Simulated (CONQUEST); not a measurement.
The system is TiAs.

```xyz
16
Lattice="3.6500 0.0000 0.0000 0.0000 6.3220 0.0000 0.0000 0.0000 12.3000" Properties=species:S:1:pos:R:3 pbc="T T T"
As    0.0000    2.1073    9.2250
As    1.8250    5.2683    9.2250
As    0.0000    4.2147    3.0750
As    1.8250    1.0537    3.0750
As    0.0000    0.0000    6.1500
As    1.8250    3.1610    6.1500
As    0.0000    0.0000    0.0000
As    1.8250    3.1610    0.0000
Ti    0.0000    2.1073    1.5375
Ti    1.8250    5.2683    1.5375
Ti    0.0000    4.2147    7.6875
Ti    1.8250    1.0537    7.6875
Ti    0.0000    2.1073    4.6125
Ti    1.8250    5.2683    4.6125
Ti    0.0000    4.2147   10.7625
Ti    1.8250    1.0537   10.7625
```

- Program: CONQUEST 1.3
- Task: single point
- Functional: PBE
- Potentials or basis: PseudoDojo NC PBE, DZP, grid cutoff 150 Ha
- k mesh: 7 × 4 × 3
- Occupations: fermi-dirac, width 0.05 eV
- Spin: no spin polarisation

On this cell: pressure 0.8 GPa; largest force 0.941 eV/Å; band gap on the k mesh none (metal or under the smearing width).

The same run follows on a disturbed copy (atoms moved at random, drawn with an rms of 0.05 Å):

```xyz
16
Lattice="3.6500 0.0000 0.0000 0.0000 6.3220 0.0000 0.0000 0.0000 12.3000" Properties=species:S:1:pos:R:3 pbc="T T T"
As    1.8137    5.2539    9.2063
As    3.6387    2.0929    9.2063
As    0.0121    4.2039    3.0723
As    1.8371    1.0429    3.0723
As    0.0449    6.3151    6.1396
As    1.8699    3.1541    6.1396
As    0.0170    6.2783    0.0158
As    1.8420    3.1173    0.0158
Ti    1.8119    5.2807    1.5592
Ti    3.6369    2.1197    1.5592
Ti    1.8086    1.0443    7.6651
Ti    3.6336    4.2053    7.6651
Ti    1.7853    5.3035    4.6047
Ti    3.6103    2.1425    4.6047
Ti    0.0031    4.2136   10.8096
Ti    1.8281    1.0526   10.8096
```

**Question.** What does the disturbed cell give?

**Answer.** The energy (extrapolated to zero smearing) moves by +4.0 meV/atom; pressure 0.9 GPa; largest force 1.229 eV/Å; band gap on the k mesh none (metal or under the smearing width).

Forces on the atoms (eV/Å):
```
As   0.079  0.038  0.289
As   0.079  0.038  0.289
As  -0.240  0.232  0.076
As  -0.240  0.232  0.076
As  -0.673  0.165 -0.049
As  -0.673  0.165 -0.049
As  -0.204  0.442  0.068
As  -0.204  0.442  0.068
Ti   0.182 -0.288 -1.149
Ti   0.182 -0.288 -1.149
Ti   0.301 -0.012 -0.751
Ti   0.301 -0.012 -0.751
Ti   0.543 -0.339  1.049
Ti   0.543 -0.339  1.049
Ti   0.007 -0.237  0.468
Ti   0.007 -0.237  0.468
```

Stress tensor (GPa, compression positive):
```
0.90 0.21 0.00
0.21 1.27 0.02
0.00 0.02 0.52
```

Caveats: the box holds several primitive cells, so bands are folded and the points are those of the box's own zone; the basis of atomic orbitals isn't converged, which shifts pressures, moduli and gaps.

Time and hardware: of two timed runs behind this (PBE single point), the shorter needed 11 min of wall time and the longer 12 min, on one thread of Intel Xeon Platinum 8488C (Sapphire Rapids). Launch command: `OMP_NUM_THREADS=1 Conquest`. The hosts were shared, so the times are rough.
